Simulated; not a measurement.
## Energy landscape near a TaF₃ structure

These are results of DFT PBEsol, scalar-relativistic, plane waves, PAW, not measurements.

Cutoff 420 eV; k points 12×12×12 on the computed 4-atom cell (Γ-centred); Gaussian smearing, width 0.10 eV; no spin polarisation.

Reference cell:

```
Ta F
1.0
     3.90120    0.00000    0.00000
     0.00000    3.90120    0.00000
     0.00000    0.00000    3.90120
Ta F
1 3
Direct
  0.00000 0.00000 0.00000
  0.50000 0.00000 0.00000
  0.00000 0.50000 0.00000
  0.00000 0.00000 0.50000
```

Each variant moves atoms of this cell by the vectors given, if any (Å), and then applies a symmetric strain (tensor components, Cartesian axes). The reference cell isn't relaxed at this level. Energies are per atom at zero smearing, counted from the lowest variant. Pressure is positive in compression.

1. strain (xx yy zz yz xz xy, %) -0.48 -0.48 -0.48 0.00 0.00 0.00
2. strain (xx yy zz yz xz xy, %) -1.42 -1.42 -1.42 0.00 0.00 0.00
3. strain (xx yy zz yz xz xy, %) -1.10 -1.10 -1.10 0.00 0.00 0.00
4. strain (xx yy zz yz xz xy, %) 2.21 2.21 2.21 0.00 0.00 0.00
5. strain (xx yy zz yz xz xy, %) -1.57 -1.57 -1.57 0.00 0.00 0.00

| variant | ΔE (meV/atom) | P (GPa) | largest force (eV/Å) | gap on mesh (eV) | space group |
| --- | --- | --- | --- | --- | --- |
| 1 | 118.9 | 23.38 | 0.00 | 0 | Pm-3m |
| 2 | ? | ? | ? | ? | ? |
| 3 | 162.1 | 27.50 | 0.00 | 0 | Pm-3m |
| 4 | 0.0 | 8.81 | 0.00 | 0 | Pm-3m |
| 5 | 198.4 | 30.76 | 0.00 | 0 | Pm-3m |

Task: Give the withheld rows.

Result:
```tsv
variant	ΔE (meV/atom)	P (GPa)	largest force (eV/Å)	gap on mesh (eV)	space group
2	186.5	29.71	0.00	0	Pm-3m
```

Spin-orbit coupling is left out, which matters for the bands of heavy elements.

Run times: 4 timed runs behind this (PBEsol single point; inputs of 4 atoms) needed 11 to 14 s of wall time each, on one thread (processor not recorded). The program was a development build.
